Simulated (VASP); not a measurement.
# CuO (Tenorite) (C2/c) in VASP: a series of runs

The runs below take CuO (Tenorite) through band structure, with revTPSS, MS2.

Everything below comes from runs of VASP 6.6.1. Logs are shortened: lines on timing, memory, paths and dates and some standing lists are left out, and cuts for length are marked.

## 1. The crystal as given

The structure is monoclinic, space group C2/c (No. 15). Conventional cell: a = 4.684 Å, b = 3.423 Å, c = 5.129 Å, α = 90.00°, β = 99.54°, γ = 90.00°. Around Cu (site symmetry -1) lie 4 O at 1.95 to 1.96 Å. O (site symmetry 2) has 4 Cu at 1.95 to 1.96 Å as nearest neighbours.

## 2. Band structure, revTPSS

The input, INCAR:

```
ALGO = Normal ; EDIFF = 1E-6
ENCUT = 520 ; ISIF = 2
ISMEAR = -1 ; LASPH = True
LCHARG = False ; LMAXMIX = 4
LMIXTAU = True ; LREAL = False
LWAVE = False ; METAGGA = RTPSS
NBANDS = 25 ; NELM = 100
PREC = Accurate ; SIGMA = 0.05
```

The input, KPOINTS:

```
k-points
0
Gamma
  10 10 5
```

The input, POSCAR:

```
CuO
1.0
    2.3418500000     -1.7113000000      0.0000000000
    2.3418500000      1.7113000000      0.0000000000
   -0.8500274268      0.0000000000      5.0578693947
Cu O
2 2
Direct
    0.5000000000      0.0000000000      0.5000000000
    0.0000000000      0.5000000000      0.0000000000
    0.4184000000      0.5816000000      0.7500000000
    0.5816000000      0.4184000000      0.2500000000
```

The input, KPOINTS_OPT:

```
path GYFLI,I1ZF1,YX1,XGN,MG
10
line-mode
reciprocal
 0.0000000000  0.0000000000  0.0000000000  G
-0.5000000000 -0.5000000000  0.0000000000  Y

-0.5000000000 -0.5000000000  0.0000000000  Y
-0.5247847702 -0.5247847702  0.3275098836  F

-0.5247847702 -0.5247847702  0.3275098836  F
-0.5000000000 -0.5000000000  0.5000000000  L

-0.5000000000 -0.5000000000  0.5000000000  L
-0.6335075857 -0.3664924143  0.5000000000  I

-0.3664924143  0.3664924143  0.5000000000  I1
 0.0000000000  0.0000000000  0.5000000000  Z

 0.0000000000  0.0000000000  0.5000000000  Z
-0.4752152298 -0.4752152298  0.6724901164  F1

-0.5000000000 -0.5000000000  0.0000000000  Y
-0.6127316330 -0.3872683670  0.0000000000  X1

-0.3872683670  0.3872683670  0.0000000000  X
 0.0000000000  0.0000000000  0.0000000000  G

 0.0000000000  0.0000000000  0.0000000000  G
-0.5000000000  0.0000000000  0.0000000000  N

-0.5000000000  0.0000000000  0.5000000000  M
 0.0000000000  0.0000000000  0.0000000000  G
```

Potentials or basis: VASP PAW PBE potentials, release 64 (Cu, O).

Command:

```bash
> cat potpaw_PBE.64/Cu/POTCAR potpaw_PBE.64/O/POTCAR > POTCAR
> mpirun -np 1 vasp_std > vasp.out
```

OUTCAR:

```text
EDIFF = 1E-6
   ENCUT = 520
   ISIF = 2
   ISMEAR = -1
   LASPH = True
   LREAL = False
   METAGGA = RTPSS
   NELM = 100
   PREC = Accurate

 ion  position               nearest neighbor table
   1  0.500  0.000  0.500-   3 1.95   4 1.95   4 1.96   3 1.96
   2  0.000  0.500  0.000-   4 1.95   3 1.95   4 1.96   3 1.96
   3  0.418  0.582  0.750-   2 1.95   1 1.95   2 1.96   1 1.96
   4  0.582  0.418  0.250-   1 1.95   2 1.95   2 1.96   1 1.96

  LATTYP: Found a base centered monoclinic cell.
 ALAT       =     4.6837000000
 B/A-ratio  =     0.7307470589
 C/A-ratio  =     1.0950317057
 COS(beta)  =    -0.1657361228

  Lattice vectors:

 A1 = (   2.3418500000,  -1.7113000000,   0.0000000000)
 A2 = (   2.3418500000,   1.7113000000,   0.0000000000)
 A3 = (  -0.8500274268,   0.0000000000,   5.0578693947)

Analysis of symmetry for initial positions (statically):
=====================================================================
 Subroutine PRICEL returns:
 Original cell was already a primitive cell.

 Routine SETGRP: Setting up the symmetry group for a
 base centered monoclinic supercell.

 Subroutine GETGRP returns: Found  4 space group operations
 (whereof  2 operations were pure point group operations)
 out of a pool of  4 trial point group operations.

The static configuration has the point symmetry S_2 .
 The point group associated with its full space group is C_2h.

Analysis of symmetry for dynamics (positions and initial velocities):
=====================================================================
 Subroutine PRICEL returns:
 Original cell was already a primitive cell.

 Routine SETGRP: Setting up the symmetry group for a
 base centered monoclinic supercell.

 Subroutine GETGRP returns: Found  4 space group operations
 (whereof  2 operations were pure point group operations)
 out of a pool of  4 trial point group operations.

The dynamic configuration has the point symmetry S_2 .
 The point group associated with its full space group is C_2h.

 Subroutine INISYM returns: Found  4 space group operations
 (whereof  2 operations are pure point group operations),
 and found     1 'primitive' translations

----------------------------------------------------------------------------------------

                                     Primitive cell

  volume of cell :      40.5399

  direct lattice vectors                    reciprocal lattice vectors
     2.341850000 -1.711300000  0.000000000     0.213506416 -0.292175539  0.035881968
     2.341850000  1.711300000  0.000000000     0.213506416  0.292175539  0.035881968
    -0.850027427  0.000000000  5.057869395     0.000000000  0.000000000  0.197711709

  length of vectors
     2.900484289  2.900484289  5.128800000     0.363646877  0.363646877  0.197711709

  position of ions in fractional coordinates (direct lattice)
     0.500000000  0.000000000  0.500000000
     0.000000000  0.500000000  0.000000000
     0.418400000  0.581600000  0.750000000
     0.581600000  0.418400000  0.250000000

  ion indices of the primitive-cell ions
   primitive index   ion index
                 1           1
                 2           2
                 3           3
                 4           4

----------------------------------------------------------------------------------------

 KPOINTS: k-points

Automatic generation of k-mesh.
 Grid dimensions read from file:
 generate k-points for:   10   10    5

 Generating k-lattice:

  Cartesian coordinates                     Fractional coordinates (reciprocal lattice)
     0.021350642 -0.029217554  0.003588197     0.100000000  0.000000000  0.000000000
     0.021350642  0.029217554  0.003588197     0.000000000  0.100000000  0.000000000
     0.000000000  0.000000000  0.039542342     0.000000000  0.000000000  0.200000000

  Length of vectors
     0.036364688  0.036364688  0.039542342

  Shift w.r.t. Gamma in fractional coordinates (k-lattice)
     0.000000000  0.000000000  0.000000000

 Subroutine IBZKPT returns following result:
 ===========================================

 Found    141 irreducible k-points:

 Following reciprocal coordinates:
            Coordinates               Weight
  0.000000  0.000000  0.000000      1.000000
  0.100000 -0.000000  0.000000      4.000000
  0.200000 -0.000000  0.000000      4.000000
  0.300000 -0.000000  0.000000      4.000000
  0.400000 -0.000000  0.000000      4.000000
  0.500000 -0.000000  0.000000      2.000000
[... 16 lines left out ...]
  0.300000  0.300000  0.000000      2.000000
  0.400000  0.300000  0.000000      4.000000
 [... further k-points ...]
   k-points           NKPTS =    141   k-points in BZ     NKDIM =    141   number of bands    NBANDS=     25
   number of dos      NEDOS =    301   number of ions     NIONS =      4
   total plane-waves  NPLWV =  23040
   dimension x,y,z NGX =    24 NGY =   24 NGZ =   40
   dimension x,y,z NGXF=    48 NGYF=   48 NGZF=   80
   ions per type =               2   2
[... 62 lines left out ...]
  band No.  band energies     occupation
      1     -14.9866      2.00000
      2     -13.6931      2.00000
      3      -2.6545      2.00000
      4       0.0526      2.00000
      5       0.4277      2.00000
      6       2.2408      2.00000
[... 17 lines left out ...]
     24      21.8976      0.00000
     25      22.2429      0.00000

 k-point     2 :       0.1000   -0.0000    0.0000
  band No.  band energies     occupation
      1     -14.9204      2.00000
      2     -13.6710      2.00000
      3      -2.5422      2.00000
      4       0.0320      2.00000
      5       0.3942      2.00000
      6       1.4546      2.00000
[... 17 lines left out ...]
     24      21.6148      0.00000
     25      22.6635      0.00000

 k-point     3 :       0.2000   -0.0000    0.0000
  band No.  band energies     occupation
      1     -14.7410      2.00000
      2     -13.6129      2.00000
      3      -2.2409      2.00000
      4      -0.0537      2.00000
      5       0.1981      2.00000
      6       0.4773      2.00000
[... 17 lines left out ...]
     24      20.7547      0.00000
     25      22.2048      0.00000

 k-point     4 :       0.3000   -0.0000    0.0000
  band No.  band energies     occupation
      1     -14.5054      2.00000
      2     -13.5400      2.00000
      3      -1.8584      2.00000
      4      -0.7772      2.00000
      5      -0.1616      2.00000
      6       0.4098      2.00000
[... 17 lines left out ...]
     24      19.6194      0.00000
     25      21.7805      0.00000

 k-point     5 :       0.4000   -0.0000    0.0000
  band No.  band energies     occupation
      1     -14.3012      2.00000
      2     -13.4807      2.00000
      3      -1.5724      2.00000
      4      -1.4793      2.00000
      5      -0.2294      2.00000
      6       0.4347      2.00000
[... 17 lines left out ...]
     24      18.7086      0.00000
     25      21.4283      0.00000

 k-point     6 :       0.5000   -0.0000    0.0000
  band No.  band energies     occupation
      1     -14.2193      2.00000
      2     -13.4581      2.00000
      3      -1.7670      2.00000
      4      -1.4343      2.00000
      5      -0.2409      2.00000
      6       0.4495      2.00000
[... 17 lines left out ...]
     24      18.3786      0.00000
     25      21.2827      0.00000
[... 393 lines left out ...]
 k-point    21 :      -0.3000    0.2000    0.0000
  band No.  band energies     occupation
      1     -14.2391      2.00000
      2     -13.4562      2.00000
      3      -1.4124      2.00000
      4      -0.8886      2.00000
      5      -0.2148      2.00000
      6       0.1346      2.00000
[... 17 lines left out ...]
     24      18.8977      0.00000
     25      19.4258      0.00000

 k-point    22 :      -0.2000    0.2000    0.0000
  band No.  band energies     occupation
      1     -14.4512      2.00000
      2     -13.5141      2.00000
      3      -1.7578      2.00000
      4      -0.3051      2.00000
      5      -0.1476      2.00000
      6       0.1209      2.00000
[... 17 lines left out ...]
     24      19.4894      0.00000
     25      19.7168      0.00000

 k-point    23 :       0.3000    0.3000    0.0000
  band No.  band energies     occupation
      1     -14.2116      2.00000
      2     -13.4868      2.00000
      3      -1.2885      2.00000
      4      -0.8235      2.00000
      5       0.2219      2.00000
      6       0.2373      2.00000
[... 17 lines left out ...]
     24      20.3589      0.00000
     25      20.4617      0.00000

 k-point    24 :       0.4000    0.3000    0.0000
  band No.  band energies     occupation
      1     -14.0294      2.00000
      2     -13.4386      2.00000
      3      -1.3202      2.00000
      4      -0.9938      2.00000
      5      -0.0091      2.00000
      6       0.2646      2.00000
[... 17 lines left out ...]
     24      19.0820      0.00000
     25      20.0493      0.00000

 [... further k-points ...]

------------------------ aborting loop because EDIFF is reached ----------------------------------------

  FORCE on cell =-STRESS in cart. coord.  units (eV):
  Direction    XX          YY          ZZ          XY          YZ          ZX
  --------------------------------------------------------------------------------------
  -------------------------------------------------------------------------------------
  Total        0.5517270      0.3947723      0.5121643      0.0000000      0.0000000     -0.4433662
  in kB       21.8047952     15.6017891     20.2412373      0.0000000      0.0000000    -17.5222689
  external PRESSURE =      19.2159405 kB  Pullay stress =       0.0000000 kB

 VOLUME and BASIS-vectors are now :
 -----------------------------------------------------------------------------
  energy-cutoff  :      520.00
  volume of cell :       40.54
      direct lattice vectors                 reciprocal lattice vectors
     2.341850000 -1.711300000  0.000000000     0.213506416 -0.292175539  0.035881968
     2.341850000  1.711300000  0.000000000     0.213506416  0.292175539  0.035881968
    -0.850027427  0.000000000  5.057869395     0.000000000  0.000000000  0.197711709

 POSITION                                       TOTAL-FORCE (eV/Angst)
 -----------------------------------------------------------------------------------
      0.74591     -0.85565      2.52893         0.000000      0.000000      0.000000
      1.17092      0.85565      0.00000         0.000000      0.000000      0.000000
      1.70433      0.27928      3.79340        -0.000000     -0.119123     -0.000000
      2.12934     -0.27928      1.26447         0.000000      0.119123      0.000000
 -----------------------------------------------------------------------------------
    total drift:                                0.000000      0.000000     -0.000000

  FREE ENERGIE OF THE ION-ELECTRON SYSTEM (eV)
  ---------------------------------------------------
  free  energy   TOTEN  =       -13.3885959617 eV

  energy  without entropy=      -13.3697107628  energy(sigma->0) =      -13.37915336
```

Run time: 4.9 min. Hardware: 1 thread of Intel Xeon 6975P-C (Granite Rapids), shared host; peak memory 0.33 GiB.

Results:

```
Free energy             : -13.3886 eV
Pressure                : 1.9 GPa
Largest force           : 0.119 eV/Å
Band gap along the path : none (metal or under the smearing width)
```

Forces in eV/Å, atoms in the order of the input:
```
Cu   0.000  0.000  0.000
Cu   0.000  0.000  0.000
O    0.000 -0.119  0.000
O    0.000  0.119  0.000
```

Levels at the corners of the path, in eV from the Fermi level:
```csv
point,band 14,band 15,band 16,band 17,band 18,band 19,band 20,band 21
Γ,-2.27,-2.21,-1.75,0.21,0.96,1.60,5.83,8.25
Y,-2.16,-1.66,-1.26,-0.67,1.09,3.19,7.20,8.50
Y,-2.16,-1.66,-1.26,-0.67,1.09,3.19,7.20,8.50
F,-1.88,-1.37,-1.36,-0.67,0.19,4.12,6.13,8.75
F,-1.88,-1.37,-1.36,-0.67,0.19,4.12,6.13,8.75
L,-1.70,-1.34,-1.34,-0.41,-0.41,5.11,5.11,9.14
L,-1.70,-1.34,-1.34,-0.41,-0.41,5.11,5.11,9.14
I,-1.85,-1.53,-1.53,-0.29,-0.29,5.80,5.80,9.23
I1,-1.85,-1.53,-1.53,-0.29,-0.29,5.80,5.80,9.23
Z,-2.31,-1.55,-1.55,0.26,0.26,3.85,3.85,11.65
Z,-2.31,-1.55,-1.55,0.26,0.26,3.85,3.85,11.65
F1,-1.88,-1.37,-1.36,-0.67,0.19,4.12,6.13,8.75
Y,-2.16,-1.66,-1.26,-0.67,1.09,3.19,7.20,8.50
X1,-2.07,-1.44,-1.34,-1.34,0.91,4.78,7.18,7.81
X,-2.07,-1.44,-1.34,-1.34,0.91,4.78,7.18,7.81
Γ,-2.27,-2.21,-1.75,0.21,0.96,1.60,5.83,8.25
Γ,-2.27,-2.21,-1.75,0.21,0.96,1.60,5.83,8.25
N,-1.64,-1.54,-1.45,0.02,0.27,4.83,6.24,7.03
M,-2.21,-1.75,-1.65,-0.10,0.76,5.02,6.67,7.94
Γ,-2.27,-2.21,-1.75,0.21,0.96,1.60,5.83,8.25
```

Caveat: the PAW data sets were made with another functional, which shifts forces and pressure a little; the run has no spin polarisation; semilocal functionals often make such compounds metallic where correlation or magnetic order opens a gap, which also shifts bond lengths.

## 3. Band structure, MS2

The input, INCAR:

```
ALGO     = Normal         # electronic algorithm
EDIFF    = 1E-6           # SCF threshold, eV
ENCUT    = 520            # plane-wave cutoff, eV
ISIF     = 2              # what is computed and relaxed
ISMEAR   = -1             # smearing method
LASPH    = True           # aspherical terms in the spheres
LCHARG   = False          # write CHGCAR
LMAXMIX  = 4              # l up to which the mixer works
LMIXTAU  = True         
LREAL    = False          # projectors in reciprocal space
LWAVE    = False          # write WAVECAR
METAGGA  = MS2            # meta-GGA
NELM     = 80             # most SCF steps
PREC     = Accurate       # precision mode
SIGMA    = 0.05           # smearing width, eV
```

KPOINTS is that of step 2.

POSCAR is that of step 2.

Changes to KPOINTS_OPT since step 2:

```diff
@@ -1,3 +1,3 @@
 path GYFLI,I1ZF1,YX1,XGN,MG
-10
+15
 line-mode
```

Potentials or basis: VASP PAW PBE potentials, release 64 (Cu, O).

Command:

```bash
> cat potpaw_PBE.64/Cu/POTCAR potpaw_PBE.64/O/POTCAR > POTCAR
> mpirun -np 1 vasp_std > vasp.out
```

Run time: 4.8 min. Hardware: 1 thread of Intel Xeon 6975P-C (Granite Rapids), shared host; peak memory 0.31 GiB.

Results (log left out):

- Free energy: -27.7077 eV
- Pressure: -1.1 GPa
- Largest force: 0.277 eV/Å
- Band gap along the path: none (metal or under the smearing width)

Forces in eV/Å, atoms in the order of the input:
```
Cu   0.000  0.000  0.000
Cu   0.000  0.000  0.000
O    0.000 -0.277  0.000
O    0.000  0.277  0.000
```

Stress tensor (GPa, compression positive):
```
-1.65  0.00 -0.83
 0.00  0.80  0.00
-0.83  0.00 -2.57
```

Levels at the corners of the path, in eV from the Fermi level:
```
point  band 15  band 16  band 17  band 18  band 19  band 20
    Γ    -2.45    -2.11     0.16     0.98     1.55     5.92
    Y    -1.64    -1.44    -0.79     1.11     3.19     7.12
    Y    -1.64    -1.44    -0.79     1.11     3.19     7.12
    F    -1.53    -1.44    -0.68     0.22     4.10     6.07
    F    -1.53    -1.44    -0.68     0.22     4.10     6.07
    L    -1.49    -1.49    -0.37    -0.37     5.08     5.08
    L    -1.49    -1.49    -0.37    -0.37     5.08     5.08
    I    -1.68    -1.68    -0.28    -0.28     5.77     5.77
   I1    -1.68    -1.68    -0.28    -0.28     5.77     5.77
    Z    -1.80    -1.80     0.28     0.28     3.83     3.83
    Z    -1.80    -1.80     0.28     0.28     3.83     3.83
   F1    -1.53    -1.44    -0.68     0.22     4.10     6.07
    Y    -1.64    -1.44    -0.79     1.11     3.19     7.12
   X1    -1.64    -1.50    -1.29     0.93     4.77     7.11
    X    -1.64    -1.50    -1.29     0.93     4.77     7.11
    Γ    -2.45    -2.11     0.16     0.98     1.55     5.92
    Γ    -2.45    -2.11     0.16     0.98     1.55     5.92
    N    -1.78    -1.58     0.04     0.29     4.78     6.26
    M    -1.94    -1.79    -0.15     0.76     5.01     6.60
    Γ    -2.45    -2.11     0.16     0.98     1.55     5.92
```

Caveat: the PAW data sets were made with another functional, which shifts forces and pressure a little; the run has no spin polarisation; semilocal functionals often make such compounds metallic where correlation or magnetic order opens a gap, which also shifts bond lengths.

## 4. The reference run

An earlier run on the cell as given: functional PBE; potentials or basis VASP PAW PBE potentials, release 64 (Cu, O); cutoff 520 eV; k mesh 10 × 10 × 5; occupations fermi-dirac, width 0.05 eV; no spin polarisation.

* Pressure: 6.4 GPa
* Largest force: 0.219 eV/Å
* Band gap on the k mesh: none (metal or under the smearing width)

## 5. Overview

```csv
task,level,pressure (GPa),largest force (eV/Å)
band structure,revTPSS,1.9,0.12
band structure,MS2,-1.1,0.28
single point,PBE,6.4,0.22
```

Alike in all rows: potentials or basis VASP PAW PBE potentials, release 64 (Cu, O); no spin polarisation; cell as given; k mesh 10 × 10 × 5; cutoff (eV) 520; smearing fermi-dirac 0.05 eV.

The pressure there spans -1.1 GPa (MS2) to 6.4 GPa (PBE); a positive pressure means that this level wants a larger cell, a negative one a smaller.

Caveats: the run has no spin polarisation; semilocal functionals often make such compounds metallic where correlation or magnetic order opens a gap, which also shifts bond lengths; the PAW data sets were made with another functional, which shifts forces and pressure a little (some runs).

Total energies depend on the potentials used, so only differences within one code and one set of settings carry meaning.
